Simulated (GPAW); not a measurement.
Crystal: Al.

```
Al
1.0
     0.00000    2.02481    2.02481
     2.02481    0.00000    2.02481
     2.02481    2.02481    0.00000
Al
1
Direct
  0.00000 0.00000 0.00000
```

- Program: GPAW 26.7.0
- Task: relaxation of cell and atoms
- Functional: PBEsol
- Potentials or basis: PAW data sets generated in the run's folder for this functional
- Cutoff: 600 eV
- Basis: pw
- k mesh: 11 × 11 × 11
- Occupations: fermi-dirac, width 0.05 eV
- Spin: no spin polarisation

At the start: pressure -1.8 GPa; volume 16.60 Å³/atom.

Q: How do energy, volume and symmetry change on relaxing?

A: Over 3 steps the energy falls by 2.1 meV/atom and the volume is 16.23 Å³/atom (-2.2 %); space group Fm-3m (No. 225, to 0.05 Å).

Step by step:
| step | energy change (eV) | largest force (eV/Å) | pressure (GPa) | volume (Å³) |
| --- | --- | --- | --- | --- |
| 1 | 0.0000 | 0.0000 | -1.78 | 16.60 |
| 2 | -0.0012 | 0.0000 | -1.17 | 16.47 |
| 3 | -0.0021 | 0.0000 | 0.03 | 16.23 |

Final structure:
```cif
data_structure
_symmetry_space_group_name_H-M 'P 1'
_symmetry_Int_Tables_number 1
_cell_length_a 2.8419
_cell_length_b 2.8419
_cell_length_c 2.8419
_cell_angle_alpha 60.000
_cell_angle_beta 60.000
_cell_angle_gamma 60.000
_cell_volume 16.23
loop_
_atom_site_label
_atom_site_type_symbol
_atom_site_fract_x
_atom_site_fract_y
_atom_site_fract_z
_atom_site_occupancy
Al1 Al 0.00000 0.00000 0.00000 1
```

The cell as given is a measured one (16.60 Å³/atom); PBEsol puts the equilibrium volume -2.2 % from it, thermal expansion not counted.

Caveat: the real-space grid changes only in steps as the cell moves.

A run of the PBEsol cell relaxation behind this took 20 s of wall time on one thread of Intel Xeon Platinum 8375C (Ice Lake). The host was shared with other jobs, which can slow a run.
